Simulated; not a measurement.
## MnGa under pressure: fit and missing row

MnGa, P4/mmm, a = 2.672 Å, c = 3.576 Å. The structure is a Materials Project entry; whether it is the stable form wasn't checked. The program: PBEsol, PAW, 420 eV, Γ-centred 16×16×12 mesh on 2 atoms, Gaussian smearing 0.10 eV; collinear spin, largest moment 2.4 μB. Cell and atoms are relaxed at each pressure, and no other structure is tried, so the rows at high pressure may lie past a change of phase.

```
V (Å³/atom) P (GPa)
          ?    25.03
     11.923    12.01
     12.450     3.97
     12.680     1.00
     12.763     0.00
     12.851    -0.99
```

**Question.** Take V0 = 12.763 Å³/atom, fit the third-order Birch–Murnaghan form to the other rows, and predict the missing volume.

**Answer.** With the Eulerian strain f = ½[(V0/V)^(2/3) − 1] and y = P/[3f(1 + 2f)^(5/2)], the form is the line y = B0 + 1.5 B0 (B0′ − 4) f. Rows (f, y): 0.02322, 153.9; 0.00835, 152.1; 0.00218, 151.3; -0.00229, 145.8. Means f = 0.007865, y = 150.78; Σ(Δf)² = 0.0003715, ΣΔfΔy = 0.09616; the slope is their ratio. y = 148.7 + 258.9 f GPa, so B0 = 148.7 GPa and B0′ = 4 + 2 × (258.9)/(3 × 148.7) = 5.16. P = 25.03 GPa is met at f = 0.04258 (y = 159.72), so V = V0 (1 + 2f)^(−3/2) = 11.290 Å³/atom. The run gave 11.273 Å³/atom, so the fit is 0.017 Å³/atom too high, 1.1 % of the span of the series, against an rms of 0.002 Å³/atom on the fitted rows. The row lies outside the fitted range. A fourth-order term fitted to the same rows gives P = 22.26 GPa at this row's volume (the line 25.45, the run 25.03), no gain. With a term in f² added B0′ becomes 7.32, so this figure hangs on the form.

Only parallel moments were tried here.

Timing: 6 of the runs behind this (inputs of 2 atoms) took 93 s to 2.1 min of wall time each (median 1.7 min), on one thread (processor not recorded). Of these: PBEsol cell relaxation, 2.1 min. The program was a development build.
